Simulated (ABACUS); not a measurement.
# InAs (F-43m) in ABACUS: settings compared, part 2 of 2

ABACUS 3.10.1.

**4. Band structure, HCTH407**

INPUT

```
INPUT_PARAMETERS
suffix              InAs
calculation         nscf
basis_type          pw
pseudo_dir          ./
symmetry            -1
dft_functional      GGA_XC_HCTH_407
ecutwfc             40.0
pseudo_rcut         10
nspin               1
nbands              19
ks_solver           dav
smearing_method     fd
smearing_sigma      0.00367493
scf_thr             1e-08
scf_nmax            100
mixing_type         broyden
mixing_beta         0.7
ecutrho             320.0
init_chg            file
pw_diag_thr         1e-07
out_band            1
kpar                4
```

STRU

```
ATOMIC_SPECIES
In 114.8180 in_pbe_v1.4.uspp.F.UPF
As 74.9216 as_pbe_v1.uspp.F.UPF

LATTICE_CONSTANT
1.8897261246

LATTICE_VECTORS
-3.0180000000 0.0000000000 3.0180000000
0.0000000000 3.0180000000 3.0180000000
-3.0180000000 3.0180000000 0.0000000000

ATOMIC_POSITIONS
Direct

In
0.0
1
0.0000000000 0.0000000000 0.0000000000 1 1 1

As
0.0
1
0.2500000000 0.2500000000 0.2500000000 1 1 1
```

KPT

```
K_POINTS
12
Line
0.00000000 0.00000000 0.00000000 10 // G
0.50000000 0.00000000 0.50000000 10 // X
0.50000000 0.25000000 0.75000000 10 // W
0.37500000 0.37500000 0.75000000 10 // K
0.00000000 0.00000000 0.00000000 10 // G
0.50000000 0.50000000 0.50000000 10 // L
0.62500000 0.25000000 0.62500000 10 // U
0.50000000 0.25000000 0.75000000 10 // W
0.50000000 0.50000000 0.50000000 10 // L
0.37500000 0.37500000 0.75000000 1 // K
0.62500000 0.25000000 0.62500000 10 // U
0.50000000 0.00000000 0.50000000 1 // X
```

Potentials or basis: GBRV ultrasoft 1.5 PBE, plane waves.

Command:

```
$ OMP_NUM_THREADS=1 mpirun -np 4 abacus > log
```

running log:

```text
ABACUS v3.10.1

               Atomic-orbital Based Ab-initio Computation at UStc

 ------------------------------------------------------------------------------------

 READING GENERAL INFORMATION
                           global_out_dir = OUT.InAs/
                           global_in_card = INPUT
                               pseudo_dir = ./
                              orbital_dir =
                                    DSIZE = 4
                                    GSIZE = 1

 READING UNITCELL INFORMATION
                                    ntype = 2
                  lattice constant (Bohr) = 1.88973
              lattice constant (Angstrom) = 1

 READING ATOM TYPE 1
                               atom label = In
                      L=0, number of zeta = 1
                      L=1, number of zeta = 1
                      L=2, number of zeta = 1
             number of atom for this type = 1

 READING ATOM TYPE 2
[... 251 lines left out ...]
                          Error Threshold = 1.00000000000e-07
----------------------------------------------------------
     Energy           Rydberg                 eV
----------------------------------------------------------
 E_KohnSham     -176.2666705242      -2398.2310866178
 E_KS(sigma->0) -176.2664639252      -2398.2282756943
 E_Harris       -176.2666705242      -2398.2310866178
 E_band         -4.9687430700        -67.6032176503
 E_one_elec     -59.1494711551       -804.7698413959
 E_Hartree      42.0765538077        572.4808839887
 E_xc           -72.0741734774       -980.6194379336
 E_Ewald        -87.1191665014       -1185.3170694300
 E_entropy(-TS) -0.0004131980        -0.0056218470
 E_descf        0.0000000000         0.0000000000
 E_exx          0.0000000000         0.0000000000
 E_Fermi        0.4932173594         6.7105664405
----------------------------------------------------------

 charge density convergence is achieved
 final etot is -2398.2310866 eV
 EFERMI = 6.7105664405 eV

 STATE ENERGY(eV) AND OCCUPATIONS    NSPIN == 1
 1/26 kpoint (Cartesian) = 0.0000 0.0000 0.0000 (1591 pws)
       1       -8.29832      0.0196078
       2       -8.29832      0.0196078
       3       -8.29832      0.0196078
       4       -8.18591      0.0196078
       5       -8.18591      0.0196078
       6       -5.20483      0.0196078
[... 104 lines left out ...]
       6       -4.42892      0.0196078
[... 11 lines left out ...]
      18        19.5917        0.00000
      19        20.2336        0.00000

[... levels at 20 further k points ...]

 --------------------------------------------
 !FINAL_ETOT_IS -2398.231086617806 eV
 --------------------------------------------

 Output bands in file: OUT.InAs/BANDS_1.dat
```

Levels at the corners of the path, in eV from the Fermi level:
| point | band 7 | band 8 | band 9 | band 10 | band 11 | band 12 |
| --- | --- | --- | --- | --- | --- | --- |
| Γ | -0.07 | -0.05 | -0.05 | -0.05 | 4.01 | 4.01 |
| X | -5.83 | -2.31 | -2.31 | 1.92 | 2.29 | 9.38 |
| W | -5.70 | -2.87 | -2.79 | 4.22 | 4.61 | 5.20 |
| K | -5.70 | -3.17 | -1.94 | 2.39 | 4.44 | 7.52 |
| Γ | -0.07 | -0.05 | -0.05 | -0.05 | 4.01 | 4.01 |
| L | -5.70 | -1.02 | -1.02 | 1.13 | 4.84 | 4.84 |
| U | -5.70 | -3.17 | -1.94 | 2.39 | 4.44 | 7.52 |
| W | -5.70 | -2.87 | -2.79 | 4.22 | 4.61 | 5.20 |
| L | -5.70 | -1.02 | -1.02 | 1.13 | 4.84 | 4.84 |
| K | -5.70 | -3.17 | -1.94 | 2.39 | 4.44 | 7.52 |
| U | -5.70 | -3.17 | -1.94 | 2.39 | 4.44 | 7.52 |
| X | -5.83 | -2.31 | -2.31 | 1.92 | 2.29 | 9.38 |

Caveat: the density is read from an earlier self-consistent run, whose mesh may be coarse; the potentials were made for another functional, which shifts forces and pressure; spin-orbit coupling is left out, which moves the levels of the heavy elements.

**5. Equation of state, HCTH407, 25.84 Å³/atom (volume scaled by 0.94)**

run_abacus.py

```python
"""ABACUS run from a structure file: ASE reads it, the script writes STRU, KPT and INPUT."""
import re
import subprocess
from ase.io import read
from ase.units import Bohr

atoms = read("POSCAR")
atoms = atoms[(-atoms.numbers).argsort(kind="stable")]  # ABACUS lists atoms element by element
pseudo = {'In': 'in_pbe_v1.4.uspp.F.UPF', 'As': 'as_pbe_v1.uspp.F.UPF'}
orbital = {}
magmoms = None
kmesh = [6, 6, 6]
params = {
    'suffix': 'InAs',
    'calculation': 'scf',
    'basis_type': 'pw',
    'pseudo_dir': './',
    'symmetry': 1,
    'dft_functional': 'GGA_XC_HCTH_407',
    'ecutwfc': 40,
    'pseudo_rcut': 10,
    'nspin': 1,
    'nbands': 13,
    'ks_solver': 'dav',
    'smearing_method': 'fd',
    'smearing_sigma': 0.00367493,
    'scf_thr': 1e-08,
    'scf_nmax': 100,
    'mixing_type': 'broyden',
    'mixing_beta': 0.7,
    'cal_force': 1,
    'cal_stress': 1,
    'ecutrho': 320,
    'kpar': 4,
}

symbols = atoms.get_chemical_symbols()
elements = list(dict.fromkeys(symbols))
lines = ["ATOMIC_SPECIES"] + [f"{e} {atoms.get_masses()[symbols.index(e)]:.4f} {pseudo[e]}" for e in elements]
if orbital:
    lines += ["", "NUMERICAL_ORBITAL"] + [orbital[e] for e in elements]
lines += ["", "LATTICE_CONSTANT", f"{1 / Bohr:.10f}", "", "LATTICE_VECTORS"]
lines += [" ".join(f"{x:.10f}" for x in v) for v in atoms.cell]
lines += ["", "ATOMIC_POSITIONS", "Direct"]
for e in elements:
    lines += ["", e, "0.0", str(symbols.count(e))]
    for i, p in enumerate(atoms.get_scaled_positions(wrap=False)):
        if symbols[i] == e:
            mag = "" if magmoms is None else " mag " + " ".join(str(x) for x in (magmoms[i] if isinstance(magmoms[i], list) else [magmoms[i]]))
            lines.append(" ".join(f"{x:.10f}" for x in p) + " 1 1 1" + mag)
open("STRU", "w").write("\n".join(lines) + "\n")
open("KPT", "w").write("K_POINTS\n0\nGamma\n%d %d %d 0 0 0\n" % tuple(kmesh))
open("INPUT", "w").write("INPUT_PARAMETERS\n" + "".join(f"{k:<20s}{v}\n" for k, v in params.items()))

done = subprocess.run(['mpirun', '-np', '4', 'abacus'])
if done.returncode:
    raise SystemExit(done.returncode)
log = open("OUT.InAs/running_scf.log").read()
print("final energy (eV):", re.findall(r"FINAL_ETOT_IS (\S+)", log))
```

POSCAR

```
InAs
1.0
    0.0000000000      2.9563908761      2.9563908761
    2.9563908761      0.0000000000      2.9563908761
    2.9563908761      2.9563908761      0.0000000000
In As
1 1
Direct
    0.0000000000      0.0000000000      0.0000000000
    0.7500000000      0.7500000000      0.7500000000
```

Command:

```
$ OMP_NUM_THREADS=1 python run_abacus.py > log
```

It converged, with:

| Quantity | Value |
| --- | --- |
| Free energy | -2397.8582 eV |
| Pressure | 9.9 GPa |
| Band gap on the k mesh | 0.32 eV, direct |

Caveat: the potentials were made for another functional, which shifts forces and pressure; spin-orbit coupling is left out, which moves the levels of the heavy elements.

**6. Equation of state, HCTH407, 26.94 Å³/atom (volume scaled by 0.98)**

run_abacus.py is that of step 5.

POSCAR

```
InAs
1.0
    0.0000000000      2.9977443561      2.9977443561
    2.9977443561      0.0000000000      2.9977443561
    2.9977443561      2.9977443561      0.0000000000
In As
1 1
Direct
    0.0000000000      0.0000000000      0.0000000000
    0.7500000000      0.7500000000      0.7500000000
```

Potentials or basis: GBRV ultrasoft 1.5 PBE, plane waves.

Command:

```
$ OMP_NUM_THREADS=1 python run_abacus.py > log
```

Results (log left out):

```yaml
Free_energy: -2397.9794 eV
Pressure: 6.7 GPa
Band_gap_on_the_k_mesh: 0.09 eV, direct
```

Caveat: the potentials were made for another functional, which shifts forces and pressure; spin-orbit coupling is left out, which moves the levels of the heavy elements.

**7. Equation of state, HCTH407, 28.04 Å³/atom (volume scaled by 1.02)**

run_abacus.py is that of step 6.

POSCAR

```
InAs
1.0
    0.0000000000      3.0379873375      3.0379873375
    3.0379873375      0.0000000000      3.0379873375
    3.0379873375      3.0379873375      0.0000000000
In As
1 1
Direct
    0.0000000000      0.0000000000      0.0000000000
    0.7500000000      0.7500000000      0.7500000000
```

Command:

```
$ OMP_NUM_THREADS=1 python run_abacus.py > log
```

Results (log left out):

```yaml
Free_energy: -2398.0600 eV
Pressure: 4.1 GPa
Band_gap_on_the_k_mesh: none (metal or under the smearing width)
```

Caveat: the potentials were made for another functional, which shifts forces and pressure.

**8. Equation of state, HCTH407, 29.14 Å³/atom (volume scaled by 1.06)**

run_abacus.py is that of step 7.

POSCAR

```
InAs
1.0
    0.0000000000      3.0771914981      3.0771914981
    3.0771914981      0.0000000000      3.0771914981
    3.0771914981      3.0771914981      0.0000000000
In As
1 1
Direct
    0.0000000000      0.0000000000      0.0000000000
    0.7500000000      0.7500000000      0.7500000000
```

Command:

```
$ OMP_NUM_THREADS=1 python run_abacus.py > log
```

It converged, with:

| Property | Result |
| --- | --- |
| Free energy | -2398.1082 eV |
| Pressure | 1.9 GPa |
| Band gap on the k mesh | none (metal or under the smearing width) |

Caveat: the potentials were made for another functional, which shifts forces and pressure.

**9. Equation of state, HCTH407**

Potentials or basis: GBRV ultrasoft 1.5 PBE, plane waves.

This step only gathers the single runs of the series.

What came out:

* Equilibrium volume: 30.84 Å³/atom (rough: see the caveat)
* Bulk modulus: 38 GPa (rough)

Energy against volume, from the lowest point:
```tsv
volume (Å³/atom)	energy (meV/atom)
25.840	124.96
26.939	64.40
28.039	24.08
29.138	0.00
```

Caveat: the minimum lies near or beyond the end of the volumes run; the potentials were made for another functional, which shifts forces and pressure.
